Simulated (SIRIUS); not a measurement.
A run of SIRIUS 7.12.0 is set up as follows.

File sirius.json:

```json
{
  "control": {
    "processing_unit": "cpu",
    "verbosity": 2,
    "num_bands_to_print": 37,
    "print_forces": true,
    "print_stress": true
  },
  "parameters": {
    "electronic_structure_method": "pseudopotential",
    "xc_functionals": ["XC_GGA_X_PBE_SOL", "XC_GGA_C_PBE_SOL"],
    "gk_cutoff": 9.2,
    "pw_cutoff": 18.4,
    "ngridk": [5, 5, 9],
    "shiftk": [0, 0, 0],
    "smearing": "fermi_dirac",
    "smearing_width": 0.0018374661,
    "num_bands": 37,
    "num_mag_dims": 0,
    "num_dft_iter": 100,
    "energy_tol": 1e-08,
    "density_tol": 1e-06
  },
  "iterative_solver": {
    "type": "davidson",
    "min_tolerance": 1e-10
  },
  "mixer": {
    "type": "anderson",
    "beta": 0.7,
    "max_history": 8
  },
  "settings": {
    "tol_ne": 1e-10,
    "pseudo_grid_cutoff": 6.5
  },
  "unit_cell": {
    "lattice_vectors": [
      [9.669539607098, 0.0, 0.0],
      [0.0, 11.133321463233, 0.0],
      [0.0, 0.0, 5.425214731188]
    ],
    "atom_coordinate_units": "lattice",
    "atom_types": ["Ru", "P"],
    "atom_files": {
      "Ru": "Ru.json",
      "P": "P.json"
    },
    "atoms": {
      "Ru": [
        [0.5, 0.5, 0.5],
        [0.0, 0.0, 0.0]
      ],
      "P": [
        [0.3383, 0.8727, 0.5],
        [0.6617, 0.1273, 0.5],
        [0.8383, 0.6273, 0.0],
        [0.1617, 0.3727, 0.0]
      ]
    }
  }
}
```

Potentials or basis: PseudoDojo 0.4.1 PBEsol standard (scalar relativistic).

Run with:

```sh
$ upf_to_json Ru.upf
$ upf_to_json P.upf
$ OMP_NUM_THREADS=1 sirius.scf --input=sirius.json --output=out.json --task=0
```

Problem. What does it give for the pressure?

Solution. -2.0 GPa.

Problem. What does it give for the band gap on the k mesh?

Solution. 0.64 eV.

Problem. What does it give for the largest force?

Solution. 0.156 eV/Å.

Forces on the atoms (eV/Å):
```
Ru   0.000  0.000  0.000
Ru   0.000  0.000  0.000
P   -0.110 -0.110  0.000
P    0.110  0.110  0.000
P   -0.110  0.110  0.000
P    0.110 -0.110  0.000
```

Caveat: an odd mesh through Γ misses points on the zone boundary, where band edges often lie.

Run time: the PBEsol single point behind this (6 atoms in its input) took 3.6 min of wall time on one thread of Intel Xeon 6975P-C (Granite Rapids). The host was shared, so the time is rough.
